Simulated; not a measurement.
Predict the output of the script below (Python API).

`edit.py`
```python
# -*- coding: utf-8 -*-
"""Editing single keys of the input for YBC."""

import warnings

import dft as az
from ase import Atoms
from tabulate import tabulate


def main():
    warnings.simplefilter("ignore", az.DeckWarning)

    atoms = Atoms(
        ["Y", "Y", "B", "B", "C", "C"],
        scaled_positions=[
            (0.154992, 0.845008, 0.0),
            (0.845008, 0.154992, 0.0),
            (0.723247, 0.276753, 0.5),
            (0.276753, 0.723247, 0.5),
            (0.355172, 0.644828, 0.5),
            (0.644828, 0.355172, 0.5),
        ],
        cell=[
            (1.697969, -9.50544, 0.0),
            (1.697969, 9.50544, 0.0),
            (0.0, 0.0, 3.524986),
        ],
        pbc=True,
    )
    crystal = az.Crystal.from_ase(atoms)

    calc = (
        crystal.calculation()
        .mixing("msr1")
        .functional("lda")
        .basis(16 * az.Ha)
        .kpoints(7, center="gamma")
        .occupations("gaussian", width=0.05)
        .band_table()
    )
    typed = calc.input()
    rows = []
    for value in [1, 2, 3]:
        edited = typed.set(az.key.basis.xc_grid, value)
        report = az.Session.from_dict(edited).plan().execute().report
        rows.append((value, report["free_energy_ev"], report["n_iterations"], len(report["eigenvalues_ev"][0]) if "eigenvalues_ev" in report else 0))
    print(tabulate(rows, headers=["xc grid", "F eV", "iterations", "bands listed"], floatfmt=".4f", tablefmt="pipe"))
    print(edited.to_yaml())


if __name__ == "__main__":
    main()
```

```console
$ python edit.py
|   xc grid |       F eV |   iterations |   bands listed |
|----------:|-----------:|-------------:|---------------:|
|         1 | -8276.8249 |            7 |             24 |
|         2 | -8276.8249 |            7 |             24 |
|         3 | -8276.8249 |            7 |             24 |
crystal:
  lattice:
    - [1.697969, -9.50544, 0.0]
    - [1.697969, 9.50544, 0.0]
    - [0.0, 0.0, 3.524986]
  atoms:
    - { symbol: "Y", position: [0.154992, 0.845008, 0.0] }
    - { symbol: "Y", position: [0.845008, 0.154992, 0.0] }
    - { symbol: B, position: [0.723247, 0.27675299999999997, 0.5] }
    - { symbol: B, position: [0.276753, 0.723247, 0.5] }
    - { symbol: C, position: [0.35517199999999993, 0.644828, 0.5] }
    - { symbol: C, position: [0.644828, 0.35517199999999993, 0.5] }
basis:
  ecutwfc: 435.382179935808
  xc_grid: 3
kpoints:
  mp_grid:
    grid: [7, 7, 7]
    shift: [0.0, 0.0, 0.0]
hamiltonian:
  xc: lda
scf:
  mixing:
    algorithm: msr1
  occupations:
    method: gaussian
    width: 0.05
output:
  eigenvalues: true
```

What to keep in mind:
- These settings explore the input space; cutoff and mesh may be short of convergence.
- The mesh is modest for a metal, so energies can be off by several to tens of meV an atom and pressures by half a GPa or more; differences at equal mesh fare better.
- The structure comes from a database of computed cells and needn't be a stable or known phase.
- Hardware and time: 31 s on 1 thread of Arm Neoverse V1, on a shared host, peak memory 0.47 GiB.
